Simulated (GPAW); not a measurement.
Crystal: AlRu.

```
Ru Al
1.0
     2.99160    0.00000    0.00000
     0.00000    2.99160    0.00000
     0.00000    0.00000    2.99160
Ru Al
1 1
Direct
  0.50000 0.50000 0.50000
  0.00000 0.00000 0.00000
```

| Quantity | Value |
| --- | --- |
| Program | GPAW 26.7.0 |
| Task | relaxation of cell and atoms |
| Functional | PBEsol |
| Dispersion | D4 |
| Potentials or basis | PAW data sets generated in the run's folder for this functional |
| Cutoff | 600 eV |
| Basis | pw |
| k mesh | 9 × 9 × 9 |
| Occupations | fermi-dirac, width 0.05 eV |
| Spin | no spin polarisation |

At the start: pressure -5.6 GPa; volume 13.39 Å³/atom.

Problem. Where does the relaxation end?

Solution. Over 3 steps the energy falls by 6.0 meV/atom and the volume is 13.03 Å³/atom (-2.6 %); space group Pm-3m (No. 221, to 0.05 Å).

Step by step:
```
step  energy change (eV)  largest force (eV/Å)  pressure (GPa)  volume (Å³)
   1              0.0000                0.0000           -5.61        26.77
   2             -0.0075                0.0000           -3.53        26.51
   3             -0.0120                0.0000            0.12        26.07
```

Final structure:
```yaml
crystal:
  lattice:
    - [2.96510, 0.00000, 0.00000]
    - [0.00000, 2.96510, 0.00000]
    - [0.00000, 0.00000, 2.96510]
  atoms:
    - { symbol: Ru, position: [0.50000, 0.50000, 0.50000] }
    - { symbol: Al, position: [0.00000, 0.00000, 0.00000] }
```

Caveat: the real-space grid changes only in steps as the cell moves; pairwise dispersion overbinds metals, which lowers pressure and volume.

Time and hardware: the PBEsol+D4 cell relaxation behind this (2 atoms in its input) took 31 s of wall time on one thread of Intel Xeon Platinum 8488C (Sapphire Rapids). The host was shared with other jobs, which can slow a run.
